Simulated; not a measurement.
# CaSiO₃: what a change does to the field gradients

Base: a structure deposited in the COD, ions relaxed with PBE at fixed cell.

```xyz
30
Lattice="6.6501 0.0000 0.0000 1.5945 6.5044 0.0000 1.0594 3.0805 8.7093" Properties=species:S:1:pos:R:3 pbc="T T T"
Ca    6.1089    4.9212    0.0023
Ca    3.1951    4.6636    8.7070
Ca    5.6424    7.0214    2.9229
Ca    3.6616    2.5635    5.7864
Ca    6.8628    2.8264    3.0648
Ca    2.4412    6.7585    5.6445
Si    4.1180    4.0271    2.6275
Si    5.1860    5.5577    6.0818
Si    2.6947    4.7679    0.1359
Si    6.6093    4.8170    8.5734
Si    2.3543    6.3497    2.5675
Si    6.9497    3.2352    6.1418
O     4.4173    2.7267    3.5234
O     4.8867    6.8581    5.1859
O     5.5118    4.7892    2.2963
O     3.7922    4.7957    6.4130
O     3.3392    3.6227    1.1977
O     5.9648    5.9622    7.5116
O     2.7529    7.0561    7.8766
O     6.5511    2.5288    0.8327
O     4.9088    8.7537    8.1859
O     4.3952    0.8311    0.5235
O     1.7201    5.6749    1.1832
O     7.5839    3.9100    7.5262
O     7.8974    6.9875    3.5531
O     1.4066    2.5974    5.1562
O     1.8680    0.9747    2.2408
O     7.4360    8.6102    6.4685
O     3.0402    5.0597    3.3872
O     6.2638    4.5252    5.3221
```

Atom numbers follow the list; atoms alike are taken as one site, whose name carries the number of the first.

All values are calculated (DFT, PBE, plane waves and PAW, scalar-relativistic, 420 eV cutoff, Γ-centred 4×4×3 k-points, Fermi–Dirac smearing 0.02 eV), not measured. The variant's k-mesh is 3×4×3.

Q: Variant: x and y stretched by 2 %, ions at fixed fractional positions. What happens to the gradients (10²¹ V/m²)?

A: 

```tsv
site	atoms	V_zz base	η base	V_zz variant	η variant
Ca1	1, 2	3.42	0.67	3.49	0.92
Ca3	3, 4	2.26	0.74	-1.47	0.93
Ca5	5, 6	-4.17	0.95	-4.38	0.89
Si7	7, 8	3.20	0.63	3.06	0.60
Si9	9, 10	-4.32	0.93	-4.22	0.85
O13	13, 14	4.18	0.36	4.79	0.33
O15	15, 16	4.53	0.27	5.24	0.23
O17	17, 18	7.22	0.73	7.40	0.78
O19	19, 20	4.56	0.25	5.11	0.21
O21	21, 22	4.57	0.04	5.22	0.02
O23	23, 24	7.12	0.83	7.29	0.87
O25	25, 26	3.77	0.43	4.23	0.41
O27	27, 28	4.31	0.19	5.02	0.14
O29	29, 30	6.93	0.68	7.75	0.65
```

The largest change of V_zz along a kept axis is on O29, from 6.93 to 7.75. In per cent, |V_zz| changes by +2 to +5 on Ca, -5 to -2 on Si, +2 to +16 on O (all sites that start above 0.5, bar those whose gradient vanishes or changes sign or whose main axis turns by over 40°). Where |V_zz| stays above 0.1 and the axes keep their order, η moves most on Ca1, from 0.67 to 0.92. On Ca3 the largest principal value lies along another axis in the second run, so the two V_zz can't be compared directly. The table leaves out 1 of the 15 sites, with |V_zz| up to 3.11; their tensors move by 0.37 at most along any direction. The statements above cover all sites.

For the variant: The atoms aren't relaxed in the changed cell (largest force 0.9 eV/Å).

Time and hardware: of two timed runs behind this (inputs of 30 atoms), the shorter took 1.9 min of wall time and the longer 7.1 min, on one thread of Arm Neoverse V2. Launch command: `dft run input.yaml --threads 1 --pin off --max-ram 3072MiB --backend cpu --events-out ev --progress --plain --runs-dir out`. The hosts were shared, and the program was a development build.
